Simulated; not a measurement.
## Relaxing Ga₂Cu

Level of theory: DFT r2SCAN, scalar-relativistic, plane waves, PAW. Run with 500 eV cutoff, 18×18×10 k-mesh, Gaussian smearing of 0.10 eV, no spin polarisation.

What was changed: biaxial strain in the a-b plane, c and atoms relaxed: -4.5 %.

Command:

```bash
dft run input.yaml --threads 1 --pin off --max-ram 2560MiB --backend cpu --events-out ev --progress --plain --runs-dir out
```

Input:

```yaml
crystal:
  lattice:
    - [2.6933221264, 0.0, 0.0]
    - [0.0, 2.6933221264, 0.0]
    - [0.0, 0.0, 5.8890866411]
  atoms:
    - { symbol: Ga, position: [0.5, 0.5, 0.287402888] }
    - { symbol: Ga, position: [0.5, 0.5, 0.712597112] }
    - { symbol: Cu, position: [0.0, 0.0, 0.0] }
basis:
  ecutwfc: 500
kpoints:
  mp_grid: { grid: [18, 18, 10] }
hamiltonian:
  xc: r2scan
scf:
  occupations: { method: gaussian, width: 0.1 }
output:
  forces: true
  stress: true
  eigenvalues: true
relax:
  adjacent_minimum: "off"
  f_tol: 0.008
  max_steps: 40
  cell: { stress_tol: 0.015, fix: [a, b, gamma] }
```

F is the free energy. Steps run on the plane waves of an earlier cell, but the last one, and at times one on the way, on a freshly chosen basis, so a repeated geometry can differ a little in energy. The held parts of the cell keep their stress, so P needn't end at zero.

Steps:

```csv
step,F − F(1) (eV),largest force component (eV/Å),V (Å³/atom),P (GPa)
1,0.0000,0.190,14.240,6.57
2,-0.0023,0.054,14.253,6.26
3,-0.0026,0.000,14.280,5.94
4,-0.0026,0.000,14.283,5.91
5,-0.0026,0.000,14.283,5.91
```

Relaxed structure:

```yaml
crystal:
  lattice:
    - [2.69332, 0.00000, 0.00000]
    - [0.00000, 2.69332, 0.00000]
    - [0.00000, 0.00000, 5.90698]
  atoms:
    - { symbol: Ga, position: [0.50000, 0.50000, 0.28960] }
    - { symbol: Ga, position: [0.50000, 0.50000, 0.71040] }
    - { symbol: Cu, position: [0.00000, 0.00000, 0.00000] }
```

It takes space group P4/mmm (No. 123, tetragonal). Conventional cell: a = 2.693 Å, b = 2.693 Å, c = 5.907 Å, α = 90.00°, β = 90.00°, γ = 90.00°. Ga (site symmetry 4mm) has 5 Ga at 2.49 to 2.69 Å and 4 Cu at 2.56 Å as nearest neighbours. Cu (site symmetry 4/mmm) is surrounded by 8 Ga at 2.56 Å and 4 Cu at 2.69 Å.

The run converged. The run took 3.2 min on 1 thread of Arm Neoverse V2 (shared host), peak memory 0.72 GiB.